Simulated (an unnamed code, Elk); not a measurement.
Do two all-electron codes agree on BaTe?

```
Ba Te
1.0
     0.00000    3.41000    3.41000
     3.41000    0.00000    3.41000
     3.41000    3.41000    0.00000
Ba Te
1 1
Direct
  0.00000 0.00000 0.00000
  0.50000 0.50000 0.50000
```

Atoms are numbered in the order listed.

Conventional cell: a = 6.820 Å, b = 6.820 Å, c = 6.820 Å, α = 90.00°, β = 90.00°, γ = 90.00°. Around Ba (atom 1) lie 6 Te at 3.41 Å. Around Te (atom 2) lie 6 Ba at 3.41 Å.

The cell is COD entry 1010423, as deposited and not checked against the literature; nothing was relaxed. It is an old determination, and later ones may differ.

No spin–orbit coupling, which matters for the heavy atoms here.

All numbers are computed: DFT, PBE, all-electron LAPW, scalar-relativistic (unnamed code); DFT, PBE, all-electron APW+lo, Dirac cores, scalar-relativistic bands (Elk 11.2.3 with local patches).

For LAPW: a Γ-centred 10×10×10 k mesh, Fermi–Dirac smearing of 0.05 eV, basis error target 0.25 meV/atom, no spin polarisation. Elk uses a Γ-centred 8×8×8 k mesh, Fermi–Dirac smearing of 0.0544 eV, R·Kmax = 8 on the mean sphere radius, lmax = 10; local orbitals for empty d or f shells were added to the species files.

Levels are in eV from the valence-band top of each run, named by the unnamed code's filling and matched by band index.

(1) Give the gap or its absence and band levels at some symmetry points as each program finds them.

(2) How closely do the listed levels (all under 8 eV) agree, and where least?

Results:

(1) Gap: 1.43 eV, indirect from Γ to X (0.5, 0, 0.5).
```
                                         quantity  unnamed    Elk  difference
                                    band gap (eV)   1.428   1.432      +0.004
third level below zero at L (0.500, 0.500, 0.500)  -2.377  -2.376      +0.001
  highest filled level at L (0.500, 0.500, 0.500)  -1.220  -1.221      -0.001
    lowest empty level at L (0.500, 0.500, 0.500)   4.233   4.241      +0.008
     third empty level at L (0.500, 0.500, 0.500)   5.151   5.159      +0.008
third level below zero at W (0.500, 0.250, 0.750)  -1.365  -1.366      -0.001
  highest filled level at W (0.500, 0.250, 0.750)  -0.913  -0.911      +0.002
    lowest empty level at W (0.500, 0.250, 0.750)   3.547   3.552      +0.005
     third empty level at W (0.500, 0.250, 0.750)   5.137   5.134      -0.003
third level below zero at K (0.375, 0.375, 0.750)  -1.311  -1.310      +0.001
  highest filled level at K (0.375, 0.375, 0.750)  -0.796  -0.797      -0.001
    lowest empty level at K (0.375, 0.375, 0.750)   2.553   2.558      +0.005
     third empty level at K (0.375, 0.375, 0.750)   5.380   5.387      +0.007
```

(2) On average within 4 meV; the largest difference is 8 meV, for the third empty level at L (0.500, 0.500, 0.500). Mesh, smearing or basis can differ between the runs, so the differences give a measure of numerical error and don't rank the programs.

Wall time of the runs with 2 atoms in the input: unnamed code, 25 s on one thread (processor not recorded). Some hosts were shared with other jobs. The unnamed code was a development build.
